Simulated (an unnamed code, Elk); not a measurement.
**Pt: computed DOS**

```xyz
1
Lattice="0.0000 1.9716 1.9716 1.9716 0.0000 1.9716 1.9716 1.9716 0.0000" Properties=species:S:1:pos:R:3 pbc="T T T"
Pt    0.0000    0.0000    0.0000
```

The cell is the one relaxed in the Materials Project (mp-126), not relaxed further here; entries there can be hypothetical.

Spin–orbit coupling is left out, though it moves levels of the heavy atoms by tenths of an eV or more.

Theory: Elk 11.2.3 with local patches, DFT, PBE, all-electron APW+lo, Dirac cores, scalar-relativistic bands.

Numerical set-up: a Γ-centred 14×14×14 k mesh, Fermi–Dirac smearing of 0.0272 eV, R·Kmax = 8 on the mean sphere radius, lmax = 10, no spin polarisation; the unnamed code's LAPW agrees with Elk's plain run of this crystal in finding no gap (where the two part, Elk's levels and gaps are left out).

(1) Which of the resolved shells contributes most within 0.3 eV of the Fermi level?

(2) Where is the centre of the filled Pt d states between -15 eV and the top of the filled states?

(3) Tabulate the density of states.

## Answers

(1) Pt d, with 94 % of all states there; Pt p follows with 1 %.

(2) -3.14 eV from the Fermi level.

(3) States per eV and cell, averaged over 0.6 eV, from -9.6 to 5.9 eV, with energies (bin centres) from the Fermi level; empty bins are left out. The partial columns, the largest 3 alone, are parts inside the muffin-tin spheres by angular momentum, or the part between the spheres (interstitial), summed over atoms of an element.
```csv
E (eV),total,Pt d,interstitial,Pt s
-9.4,0.05,0.00,0.03,0.03
-8.8,0.09,0.00,0.04,0.04
-8.2,0.12,0.01,0.06,0.06
-7.6,0.19,0.02,0.08,0.08
-7.1,0.51,0.18,0.18,0.13
-6.5,1.09,0.57,0.32,0.16
-5.9,1.40,0.91,0.35,0.10
-5.3,1.08,0.77,0.24,0.03
-4.8,1.28,0.94,0.27,0.01
-4.2,1.49,1.12,0.28,0.02
-3.6,2.06,1.56,0.36,0.04
-3.0,1.48,1.17,0.22,0.02
-2.4,1.29,1.03,0.18,0.01
-1.9,1.46,1.23,0.16,0.01
-1.3,1.16,1.02,0.10,0.01
-0.7,1.24,1.13,0.08,0.01
-0.1,1.69,1.59,0.07,0.01
0.5,0.70,0.62,0.04,0.01
1.0,0.29,0.20,0.04,0.02
1.6,0.29,0.18,0.05,0.02
2.2,0.29,0.16,0.06,0.03
2.8,0.28,0.14,0.06,0.03
3.3,0.27,0.12,0.07,0.04
3.9,0.26,0.10,0.07,0.04
4.5,0.25,0.09,0.07,0.05
5.1,0.22,0.07,0.06,0.05
5.7,0.23,0.07,0.06,0.07
```

Wall time: unnamed code, 37 s on one thread (processor not recorded). The unnamed code was a development build.
